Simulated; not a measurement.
**Settings and field gradients in Al2ZnS4**

Cell: a computed structure from the Materials Project (it need not be an observed phase).

```cif
data_Al2ZnS4
_symmetry_space_group_name_H-M 'Fd-3m:1'
_symmetry_Int_Tables_number 227
_cell_length_a 10.0086
_cell_length_b 10.0086
_cell_length_c 10.0086
_cell_angle_alpha 90.000
_cell_angle_beta 90.000
_cell_angle_gamma 90.000
loop_
_atom_site_label
_atom_site_type_symbol
_atom_site_symmetry_multiplicity
_atom_site_Wyckoff_symbol
_atom_site_fract_x
_atom_site_fract_y
_atom_site_fract_z
Al Al 16 c 0.3750 0.3750 0.1250
Zn Zn 8 b 0.2500 0.2500 0.7500
S S 32 e 0.3844 0.6156 0.1156
```

One atom of each set is listed; the run and its k-mesh use a cell of 14 atoms with edges of 7.08, 7.08, 7.08 Å.

Reference run. The numbers come from a DFT calculation (PBE, plane waves and PAW, scalar-relativistic, 420 eV cutoff, Γ-centred 5×5×5 k-points, Fermi–Dirac smearing 0.02 eV).

It gives V_zz (10²¹ V/m²) S 3.10 (η 0.00), Al -0.20 (η 0.00), among others. Each of these runs changes the input as listed (caps on SCF iterations aside):

A. basis.ecutwfc: not typed → 33.1 Ry
B. scf.mixing.algorithm: not typed → msr1; scf.mixing.beta: not typed → 0.1; total_charge: not typed → 1

(1) How does each run end, and how far do the gradients move?

## Answers

(1) 

```json
{"run": "A", "S V_zz (η)": "3.09 (0.00)", "Al V_zz (η)": "-0.20 (0.00)", "largest change of a gradient tensor, all atoms": "0.01", "note": "converged"}
{"run": "B", "S V_zz (η)": "2.97 (0.00)", "Al V_zz (η)": "-0.12 (0.00)", "largest change of a gradient tensor, all atoms": "0.13", "note": "converged; cell charge +1 on a uniform background; no gap left; odd number of electrons without spin polarisation"}
```

Run B moves them most, on S (V_zz from 3.10 to 2.97).

In run B the shift comes from total_charge: the other keys steer the path to self-consistency or leave the density as it is.

Cost: 3 timed runs behind this (inputs of 14 atoms) needed 6 to 6.9 s of wall time each, on one thread of AMD EPYC 9R45 (Zen 5). Launch command: `dft run input.yaml --threads 1 --pin off --max-ram 2560MiB --backend cpu --events-out ev --progress --plain --runs-dir out`. The hosts were shared, so the times are rough. The program was a development build.
